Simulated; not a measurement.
# NbN: response to strain

NbN is deformed so: equal xy, yz and zx engineering shear strains of +3 %. What stress and forces result, by LAPW, PAW and all-electron datasets made for the crystal?

Method: DFT PBEsol, scalar-relativistic.

## 1. The structure to begin with

It takes space group P6_3/mmc (No. 194, hexagonal). The conventional cell has a = 2.967 Å, b = 2.967 Å, c = 5.538 Å, α = 90.00°, β = 90.00°, γ = 120.00°. Nb (site symmetry -6m2) is surrounded by 6 N at 2.20 Å. Around N (site symmetry -3m) lie 6 Nb at 2.20 Å.

As a file:

```
CELL_PARAMETERS angstrom
2.96700 0.00000 0.00000
-1.48350 2.56950 0.00000
0.00000 0.00000 5.53800
ATOMIC_POSITIONS crystal
Nb 0.33333 0.66667 0.25000
Nb 0.66667 0.33333 0.75000
N 0.00000 0.00000 0.00000
N 0.00000 0.00000 0.50000
```

Atoms are numbered in the order of the input: Nb1, Nb2, N3, N4.

## 2. After the deformation

Space group P6_3/mmc before, P-1 after.

## 3. Full-potential LAPW

Input file input.yaml:

```yaml
crystal:
  lattice:
    - [2.9670011375, 0.0445050171, 0.0445050171]
    - [-1.4449580934, 2.5472458496, 0.0162899668]
    - [0.08307, 0.08307, 5.538]
  atoms:
    - { symbol: Nb, position: [0.3333333333, 0.6666666667, 0.25] }
    - { symbol: Nb, position: [0.6666666667, 0.3333333333, 0.75] }
    - { symbol: "N", position: [0.0, 0.0, 0.0] }
    - { symbol: "N", position: [0.0, 0.0, 0.5] }
kpoints:
  mp_grid: { grid: [14, 14, 7] }
  band_path:
    path:
      - [0.0, 0.0, 0.0]
      - [0.0, -0.5, 0.0]
      - [0.0, 0.0, 0.5]
      - [0.0, 0.0, 0.0]
      - [-0.5, 0.0, 0.0]
      - [-0.5, 0.5, -0.5]
      - [0.0, 0.0, 0.0]
      - [-0.5, 0.0, -0.5]
      - [-0.5, 0.5, 0.0]
    npoints: 5
scf:
  occupations: { method: fermi_dirac, width: 0.05 }
hamiltonian:
  xc: pbesol
  pseudopotentials: { kind: all_electron, lapw: { basis_error: 0.0005 } }
output:
  forces: true
  stress: true
  eigenvalues: true
```

Command:

```
> dft run input.yaml --threads 1 --pin off --max-ram 6144MiB --backend cpu --events-out ev --progress --plain --runs-dir out
```

Log (excerpt; [...] marks lines left out):

```text
LAPW: plane waves up to 9.539 Å⁻¹, error target 5.0e-4 eV per atom; small_component_spin mean_spin; N in spheres of 0.989 Å, 7 of its electrons in bands, Dirac shells []; Nb in spheres of 1.181 Å, 31 of its electrons in bands, Dirac shells []
[...]
Pseudopotentials: kind: all_electron
Pseudopotential: Nb, LAPW, valence charge 31, Koelling and Harmon's equation, gaussian nucleus
Pseudopotential: N, LAPW, valence charge 7, Koelling and Harmon's equation, gaussian nucleus
Functional definition: PBEsol
[...]
Crystal: 4 atoms, lattice volume = 42.192 Å³
Basis set: ecut = 346.70598498670927 eV, 643 PW (Γ), exchange–correlation at level 2
Bands: 46, of which v1, the nominal top of the filled ones, is band 38 counted from 1 (37 counted from 0)
Symmetry: 2 space group operations
Space group: P-1 (ITA 2), of the structure as read, at distance tolerance 3.5e-5 Å
k-points: 688 of 1372
[...]
SCF iter   1: F=—  HF=-210758.255905 eV  |F-HF|=—  |Δ(HF+E_count)|=         —  Δρ=1.61e-1  dr2=1.32e1  ethr=1.73e-2  ⟨swp⟩=2.0  Hψ=209489  notcnv=0
[...]
the basis was enlarged: its passes take 833.6 KiB over the memory plan, 1 of 1 planned eigensolver slots
[...]
SCF iter  10: F=-210752.229642 eV  HF=-210752.229642 eV  |F-HF|=4.97e-8  |Δ(HF+E_count)|=   5.14e-7  Δρ=1.61e-5  dr2=9.52e-8  ethr=2.70e-9  ⟨swp⟩=2.0  Hψ=96441  notcnv=0
[...]
NSCF: frozen V_eff on 41 k-points
SCF converged after 10 iterations
Free energy (F): -210752.229642 eV
[...]
E sigma→0 (E₀):  -210752.226248 eV
Entropy (-TS):   -0.006788 eV (-1.697 meV/atom)
Fermi energy:    22.113556 eV
[...]
--- Forces (eV/Å), atoms counted from 1 ---
  atom   1  Nb     0.04502905    -0.00508171    -0.03883539
  atom   2  Nb    -0.04502905     0.00508171     0.03883539
  atom   3  N      0.00000000     0.00000000     0.00000000
  atom   4  N      0.00000000     0.00000000     0.00000000
[...]
--- Stress (GPa, compression-positive) ---
       -2.359955      -5.772601      -5.740274
       -5.772601      -2.210216      -5.726349
       -5.740274      -5.726349      -3.766010
  P = ⅓ Tr σ = -2.7787 GPa (-27.787 kbar)
--- Band table (eV; the first three rows and the last of 688) ---
[...]
```

Wall time 10 min (1 thread of Arm Neoverse V1, shared host); peak memory 3.7 GiB.

Result: pressure -2.78 GPa; no gap; largest force 0.060 eV/Å.

## 4. Frozen-core PAW

Input file input.yaml:

```yaml
crystal:
  lattice:
    - [2.9670011375, 0.0445050171, 0.0445050171]
    - [-1.4449580934, 2.5472458496, 0.0162899668]
    - [0.08307, 0.08307, 5.538]
  atoms:
    - { symbol: Nb, position: [0.3333333333, 0.6666666667, 0.25] }
    - { symbol: Nb, position: [0.6666666667, 0.3333333333, 0.75] }
    - { symbol: "N", position: [0.0, 0.0, 0.0] }
    - { symbol: "N", position: [0.0, 0.0, 0.5] }
kpoints:
  mp_grid: { grid: [14, 14, 7] }
scf:
  occupations: { method: fermi_dirac, width: 0.05 }
hamiltonian:
  xc: pbesol
  pseudopotentials: { kind: paw }
output:
  forces: true
  stress: true
  eigenvalues: true
  efg: { contact_densities: true }
  write_density: true
  write_potential: true
  elf: true
  volumetric_format: npy
```

Command:

```
> dft run input.yaml --threads 1 --pin off --max-ram 6144MiB --backend cpu --events-out ev --progress --plain --runs-dir out
```

Log (excerpt; [...] marks lines left out):

```text
Nb: output.efg is read without spin–orbit coupling, which moves field gradients at and beside such atoms by some per cent and up to a factor of two; PAW files take it under magnetization.noncollinear and magnetization.spin_orbit
[...]
Pseudopotentials: kind: paw
Pseudopotential: Nb, paw, valence charge 13, recommended cutoff 420 eV (normal)
Pseudopotential: N, paw, valence charge 5, recommended cutoff 420 eV (normal)
Functional definition: PBEsol
[...]
Crystal: 4 atoms, lattice volume = 42.192 Å³
Basis set: ecut = 420 eV, 813 PW (Γ), exchange–correlation on 40×40×80 points (8 copies of the dense FFT grid, shifted against one another)
Bands: 22, of which v1, the nominal top of the filled ones, is band 18 counted from 1 (17 counted from 0)
Symmetry: 2 space group operations
Space group: P-1 (ITA 2), of the structure as read, at distance tolerance 3.5e-5 Å
k-points: 688 of 1372
[...]
--- Stress (GPa, compression-positive) ---
       -2.383671      -5.769454      -5.751638
       -5.769454      -2.238058      -5.737892
       -5.751638      -5.737892      -3.721090
  P = ⅓ Tr σ = -2.7809 GPa (-27.809 kbar)
--- PAW observables at the nuclei: V_zz in 10²¹ V/m², potentials from the cell's mean, atoms counted from 1 ---
  atom   1  Nb V_zz =    +6.056155   η = 0.0658   by run symmetry: allowed
            electrostatic potential = -6145.629828 V   contact ρ = 540027.315418 e/Å³
  atom   2  Nb V_zz =    +6.056155   η = 0.0658   by run symmetry: allowed
            electrostatic potential = -6145.629828 V   contact ρ = 540027.315418 e/Å³
  atom   3  N  V_zz =    -0.858272   η = 0.4668   by run symmetry: allowed
            electrostatic potential = -525.716004 V   contact ρ = 1404.125298 e/Å³
  atom   4  N  V_zz =    +0.956216   η = 0.9333   by run symmetry: allowed
            electrostatic potential = -525.716873 V   contact ρ = 1404.130378 e/Å³
--- Band table (eV; the first three rows and the last of 688) ---
[... band rows left out ...]
[...]
```

It took 50 s on 1 thread of Arm Neoverse V1, shared host; peak memory 0.73 GiB.

In short: pressure -2.78 GPa; no gap; largest force 0.060 eV/Å; Vzz Nb1 6.06 (η = 0.07), N3 -0.86 (η = 0.47), N4 0.96 (η = 0.93) (10²¹ V/m²).

Density in a lattice plane of the grid's cell (edges 2.97 and 5.54 Å, at 0.000 of the third edge), which holds N.

Values in e/Å³, 12 rows by 6 columns:
```
2.55 1.36 0.40 0.25 0.38 1.27
0.58 0.46 0.47 0.68 0.48 0.45
0.24 0.27 0.63 1.25 0.73 0.30
0.58 0.42 0.41 0.60 0.48 0.48
2.55 1.25 0.35 0.23 0.39 1.37
3.49 2.27 0.43 0.19 0.43 2.27
2.55 1.37 0.39 0.23 0.35 1.25
0.58 0.48 0.48 0.60 0.41 0.42
0.24 0.30 0.73 1.25 0.63 0.27
0.58 0.45 0.48 0.68 0.47 0.46
2.55 1.27 0.38 0.25 0.40 1.36
3.49 2.29 0.44 0.21 0.44 2.29
```
Columns run along the first of these edges and rows up along the second, over one cell in 6 and 12 even steps from the bottom left corner. Atoms in the plane (fractional): N at (0.00, 0.00), N at (0.00, 0.50).

ELF in the same plane.

Ten even steps from '0' (0.00) to '9' (0.79):
```
479952125997
999731112699
886312221358
432224553223
111236764211
432124543223
886311221368
999631013799
479952125997
038973137983
479952125997
999731013699
886312211368
432234542123
111246763211
432235542223
885312221368
999621113799
479952125997
038973137983
```
Columns run along the first of these edges and rows up along the second, over one cell in 12 and 20 even steps from the bottom left corner. Atoms in the plane (fractional): N at (0.00, 0.00), N at (0.00, 0.50).

Both are smooth fields of the valence electrons: close to the nuclei they are not physical.

The highest ELF values outside the cores: 0.81 in the shell around N, 0.6 Å from N; 0.67 between the atoms, 1.7 Å from Nb.

## 5. All-electron PAW on datasets made for the crystal

input.yaml: that of step 4 with these lines changed.

```diff
@@ -16,3 +16,3 @@
   xc: pbesol
-  pseudopotentials: { kind: paw }
+  pseudopotentials: { kind: all_electron, datasets: crystal }
 output:
@@ -22,5 +22 @@
   efg: { contact_densities: true }
-  write_density: true
-  write_potential: true
-  elf: true
-  volumetric_format: npy
```

Command:

```
> dft run input.yaml --threads 1 --pin off --max-ram 6144MiB --backend cpu --events-out ev --progress --plain --runs-dir out
```

Log (excerpt; [...] marks lines left out):

```text
[...]
band count auto-derived: 29 (N_el = 36.0; filled up to band 18; 22 by the electrons, moments and atoms)
Nb: output.efg is read without spin–orbit coupling, which moves field gradients at and beside such atoms by some per cent and up to a factor of two; PAW files take it under magnetization.noncollinear and magnetization.spin_orbit
[...]
Pseudopotentials: kind: all_electron
Pseudopotential: Nb, paw, valence charge 13, recommended cutoff 360 eV (normal), Koelling and Harmon's equation, gaussian nucleus
Pseudopotential: N, paw, valence charge 5, recommended cutoff 360 eV (normal), Koelling and Harmon's equation, gaussian nucleus
Functional definition: PBEsol
[...]
Crystal: 4 atoms, lattice volume = 42.192 Å³
Basis set: ecut = 360 eV, 663 PW (Γ), exchange–correlation on 40×40×72 points (8 copies of the dense FFT grid, shifted against one another)
[...]
--- Stress (GPa, compression-positive) ---
       -2.359487      -5.772521      -5.740373
       -5.772521      -2.209670      -5.726470
       -5.740373      -5.726470      -3.764505
  P = ⅓ Tr σ = -2.7779 GPa (-27.779 kbar)
--- PAW observables at the nuclei: V_zz in 10²¹ V/m², potentials from the cell's mean, atoms counted from 1 ---
  atom   1  Nb V_zz =    +6.210201   η = 0.0624   by run symmetry: allowed
            electrostatic potential = -6143.804497 V   contact ρ = 540082.188527 e/Å³
  atom   2  Nb V_zz =    +6.210201   η = 0.0624   by run symmetry: allowed
            electrostatic potential = -6143.804497 V   contact ρ = 540082.188527 e/Å³
  atom   3  N  V_zz =    -0.852086   η = 0.4703   by run symmetry: allowed
            electrostatic potential = -524.942487 V   contact ρ = 1404.381688 e/Å³
  atom   4  N  V_zz =    +0.954109   η = 0.9267   by run symmetry: allowed
            electrostatic potential = -524.943878 V   contact ρ = 1404.387342 e/Å³
--- Band table (eV; the first three rows and the last of 688) ---
[... band rows left out ...]
[...]
```

Run time: 3.8 min. Hardware: 1 thread of Arm Neoverse V1, shared host; peak memory 2.6 GiB.

Read from it: pressure -2.78 GPa; no gap; largest force 0.060 eV/Å; Vzz Nb1 6.21 (η = 0.06), N3 -0.85 (η = 0.47), N4 0.95 (η = 0.93) (10²¹ V/m²).

## 6. Side by side

Stress (GPa, compression positive):

```csv
method,xx,yy,zz,yz,xz,xy
LAPW,-2.36,-2.21,-3.77,-5.73,-5.74,-5.77
PAW,-2.38,-2.24,-3.72,-5.74,-5.75,-5.77
crystal datasets,-2.36,-2.21,-3.76,-5.73,-5.74,-5.77
```

Forces (eV/Å):

```csv
atom,LAPW x,LAPW y,LAPW z,PAW x,PAW y,PAW z,crystal datasets x,crystal datasets y,crystal datasets z
Nb1,0.045,-0.005,-0.039,0.045,-0.005,-0.039,0.045,-0.005,-0.039
Nb2,-0.045,0.005,0.039,-0.045,0.005,0.039,-0.045,0.005,0.039
N3,0.000,0.000,0.000,0.000,0.000,0.000,0.000,0.000,0.000
N4,0.000,0.000,0.000,0.000,0.000,0.000,0.000,0.000,0.000
```

| method | pressure (GPa) | largest force (eV/Å) | Vzz Nb1 (10²¹ V/m²) | Vzz N3 (10²¹ V/m²) | Vzz N4 (10²¹ V/m²) | SCF cycles, all passes |
| --- | --- | --- | --- | --- | --- | --- |
| LAPW | -2.78 | 0.060 | – | – | – | 10 |
| PAW | -2.78 | 0.060 | 6.06 | -0.86 | 0.96 | 7 |
| crystal datasets | -2.78 | 0.060 | 6.21 | -0.85 | 0.95 | 9 |

## 7. Outcome

| quantity | value |
| --- | --- |
| pressure | LAPW -2.78, PAW -2.78, crystal datasets -2.78 GPa |
| largest shear or deviatoric stress (LAPW) | 5.77 GPa |

In words: The largest part of the stress beyond the pressure is 5.77 GPa in size; the atoms are carried along and not relaxed. No run of the undeformed cell stands beside it, so the pressure holds what the given cell had before the change. PAW: stress within 0.04 GPa of LAPW, forces within 1 meV/Å. Crystal datasets: stress within 0.01 GPa of LAPW, forces within 1 meV/Å.
